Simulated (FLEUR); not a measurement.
# NaCoO2 (R-3m) in FLEUR: single point with PBEsol

Aim: the single point of NaCoO2 with PBEsol.

Program: FLEUR MaX-R8.1 (later development tree). These are calculated values, not measurements. Logs are shortened: lines on timing, memory, paths and dates and some standing lists are left out, and cuts for length are marked.

## 1. The structure

It takes space group R-3m (No. 166, trigonal). Conventional cell: a = 2.881 Å, b = 2.881 Å, c = 15.440 Å, α = 90.00°, β = 90.00°, γ = 120.00°. Co (site symmetry -3m) is surrounded by 6 O at 1.93 Å. Around Na (site symmetry -3m) lie 6 O at 2.30 Å. O (site symmetry 3m) has 3 Co at 1.93 Å as nearest neighbours.

The cell is a database's computed one.

## 2. Single point, PBEsol, collinear spin, ferromagnetic start

File inp.xml:

```xml
<?xml version="1.0" encoding="UTF-8" standalone="no"?>
<fleurInput fleurInputVersion="0.39">
   <comment>
      NaCoO2                                                                                              
   </comment>
   <calculationSetup>
      <cutoffs Kmax="5.27" Gmax="16.3" GmaxXC="16.3" numbands="0"/>
      <scfLoop itmax="60" minDistance="0.00001" maxIterBroyd="15" imix="Anderson" alpha="0.05" precondParam="0.0" spinf="2.0" sdNocoIR="T"/>
      <coreElectrons ctail="T" frcor="F" kcrel="0" coretail_lmax="0"/>
      <xcFunctional name="PBEs" relativisticCorrections="F"/>
      <magnetism jspins="2"/>
      <soc l_soc="F" theta="0.0" phi="0.0" spav="F"/>
      <expertModes spex="0" secvar="F"/>
      <geometryOptimization l_f="F" forcealpha="1.0" forcemix="BFGS" epsdisp="0.00001" epsforce="0.00001"/>
      <ldaU l_linMix="F" mixParam="0.05" spinf="1.0"/>
   </calculationSetup>
   <cell>
      <bzIntegration valenceElectrons="38.0" mode="hist" fermiSmearingEnergy="0.00183747">
         <kPointListSelection listName="default-1"/>
         <!-- k-points included here -->
         <xi:include xmlns:xi="http://www.w3.org/2001/XInclude" href="kpts.xml"> </xi:include>
      </bzIntegration>
      <!-- symmetry operations included here -->
      <xi:include xmlns:xi="http://www.w3.org/2001/XInclude" href="sym.xml"> </xi:include>
      <bulkLattice scale="1.0">
         <bravaisMatrix>
            <row-1>    2.7224992922917761     1.5718356991777658     9.7257686761443232</row-1>
            <row-2>   -2.7224992922917761     1.5718356991777658     9.7257686761443232</row-2>
            <row-3>    0.0000000000000000    -3.1436713985445039     9.7257686761443232</row-3>
         </bravaisMatrix>
      </bulkLattice>
   </cell>
   <atomSpecies>
      <species name="Cobalt (Co2.000" element="Co" atomicNumber="27">
[... 28 lines left out ...]
         <lo type="SCLO" l="3" n="4" eDeriv="2"/>
      </species>
      <species name="Oxygen (O)" element="O" atomicNumber="8">
         <mtSphere radius="1.42" gridPoints="487" logIncrement="0.022"/>
         <atomicCutoffs lmax="8" lnonsphr="8"/>
         <electronConfig flipSpins="F">
            <coreConfig>(1s1/2)</coreConfig>
            <valenceConfig>(2s1/2) (2p1/2) (2p3/2)</valenceConfig>
            <stateOccupation state="(2p1/2)" spinUp="0.666667" spinDown="0.666667"/>
            <stateOccupation state="(2p3/2)" spinUp="1.333333" spinDown="1.333333"/>
         </electronConfig>
         <energyParameters s="2" p="2" d="3" f="4"/>
         <lo type="SCLO" l="0" n="2" eDeriv="2"/>
         <lo type="SCLO" l="1" n="2" eDeriv="2"/>
         <lo type="SCLO" l="2" n="3" eDeriv="2"/>
      </species>
   </atomSpecies>
   <atomGroups>
      <atomGroup species="Cobalt (Co2.000">
         <relPos label="                   1">1.000/2.000 1.000/2.000 1.000/2.000</relPos>
         <force calculate="T" relaxXYZ="TTT"/>
      </atomGroup>
      <atomGroup species="Sodium (Na)">
         <relPos label="                   2">.0000000000 .0000000000 .0000000000</relPos>
         <force calculate="T" relaxXYZ="TTT"/>
      </atomGroup>
      <atomGroup species="Oxygen (O)">
         <relPos label="                   3">-.2305929400 -.2305929400 -.2305929400</relPos>
         <relPos label="                   4">.2305929400 .2305929400 .2305929400</relPos>
         <force calculate="T" relaxXYZ="TTT"/>
      </atomGroup>
   </atomGroups>
   <output dos="F" band="F" slice="F">
      <checks vchk="F" cdinf="F"/>
      <bandDOS minEnergy="-.5*Htr" maxEnergy="0.5*Htr" sigma="0.015" storeEVData="T"/>
      <vacuumDOS vacdos="F" integ="F" star="F" nstars="0" locx1="0.0" locy1="0.0" locx2="0.0" locy2="0.0" nstm="0" tworkf="0.0"/>
      <unfoldingBand unfoldBand="F" supercellX="1" supercellY="1" supercellZ="1"/>
      <plotting iplot="0" polar="F">
         <plot TwoD="T" vec1="  1.0  0.0  0.0" vec2="  0.0  1.0  0.0" vec3="  0.0  0.0  1.0" zero="  0.0  0.0  0.0" file="plot"/>
      </plotting>
      <chargeDensitySlicing numkpt="0" minEigenval="0.0" maxEigenval="0.0" nnne="0" pallst="F"/>
      <specialOutput eonly="F"/>
      <moessbauerParams electricFieldGradient="T" isomerShift="T" coreHyperfine="T" valenceHyperfine="T"/>
      <magneticCircularDichroism mcd="F" energyLo="-10.0" energyUp="0.0"/>
   </output>
  <!-- We include the file relax.xml here to enable relaxations (see documentation) -->
  <xi:include xmlns:xi="http://www.w3.org/2001/XInclude" href="relax.xml"> <xi:fallback/> </xi:include>
</fleurInput>
```

File crystal.txt:

```
NaCoO2
&input cartesian=F /
1.4406845822  0.8317796313  5.1466551420
-1.4406845822  0.8317796313  5.1466551420
0.0000000000  -1.6635592627  5.1466551420
1.8897261246
1.0 1.0 1.0

4
27 0.5000000000  0.5000000000  0.5000000000 : 2.000
11 0.0000000000  0.0000000000  0.0000000000
8 0.7694070600  0.7694070600  0.7694070600
8 0.2305929400  0.2305929400  0.2305929400

&kpt div1=11 div2=11 div3=11 gamma=T /
```

Potentials or basis: all-electron, FLAPW.

On the command line:

```
$ inpgen -f crystal.txt -profile fastHighL
$ # inp.xml edited to the form shown
$ mpirun -n 4 fleur_MPI -pe_per_kpt 1
```

Standard output:

```text
Welcome to FLEUR        (www.flapw.de)
      MaX-Release 8.1          (www.max-centre.eu)

 ========== k-point set info ==========
 Selected k-point list: default-1
 k-point list type: mesh
 11 x 11 x 11
 Number of k points: 146

 ------------Calculation Setup---------------------------
 Number of MPI-tasks      :            4
 Number of PE/node        :            4
 Number of OMP-threads    :            1
 Using exactly            1  PE per kpt
 Using exactly            1  PE per kpt
 Using exactly            1  PE per kpt
 Using exactly            1  PE per kpt
 k-points in parallel     :            4
 pe's per k-point         :            1
 No of k-point loops      :           36
 Info/Warning             : your k-point parallelism is not fully load-balanced
 Eigenvalue solver        :       lapack
 Number of basis functions:          772
 Approximate size of matrices (H+S) per k-point:         0.009 GB
 --------------------------------------------------------
 Iteration:     1   Distance:      33.84538133 me/bohr^3
 Iteration:     2   Distance:      32.02670087 me/bohr^3
 Iteration:     3   Distance:      31.81629031 me/bohr^3
 Iteration:     4   Distance:      27.23960757 me/bohr^3
 Iteration:     5   Distance:      28.75638552 me/bohr^3
 Iteration:     6   Distance:       2.95618495 me/bohr^3
 Iteration:     7   Distance:       2.79810974 me/bohr^3
 Iteration:     8   Distance:       1.98457306 me/bohr^3
 Iteration:     9   Distance:       1.61698906 me/bohr^3
 Iteration:    10   Distance:       1.36016840 me/bohr^3
[... 9 lines left out ...]
 Iteration:    20   Distance:       0.00817418 me/bohr^3
 Iteration:    21   Distance:       0.00297127 me/bohr^3
 Iteration:    22   Distance:       0.00177317 me/bohr^3
 Iteration:    23   Distance:       0.00085909 me/bohr^3
 Iteration:    24   Distance:       0.00043463 me/bohr^3
 Iteration:    25   Distance:       0.00015705 me/bohr^3
 Iteration:    26   Distance:       0.00006964 me/bohr^3
 Iteration:    27   Distance:       0.00006960 me/bohr^3
 Iteration:    28   Distance:       0.00003047 me/bohr^3
 Iteration:    29   Distance:       0.00000520 me/bohr^3

 ********************************************************************
 Run finished successfully
 Stop message:
   all done
 ********************************************************************
```

It took 4.6 min on 4 MPI ranks of Intel Xeon 6975P-C (Granite Rapids), shared host.

Results:

```yaml
Free_energy: -46378.7891 eV
Band_gap_on_the_k_mesh: 0.86 eV, indirect (least direct gap 0.94 eV)
Net_moment: 0.00 μB per cell
Valence_electrons_inside_the_program's_atomic_spheres: Co 14.83; Na 8.44; O 4.54 (radii Co 1.86, Na 2.48, O 1.42 bohr)
```

Core levels (eV from the Fermi level):
| atom | levels |
| --- | --- |
| 1 Co | 1s1/2 -7576.6, 2s1/2 -890.5, 2p1/2 -771.9, 2p3/2 -757.1 |
| 2 Na | 1s1/2 -1025.1 |
| 3 O | 1s1/2 -504.5 |
| 4 O | 1s1/2 -504.5 |

Caveat: the starting moments collapsed, and a magnetic state may lie lower; an odd mesh through Γ misses points on the zone boundary, where band edges often lie.
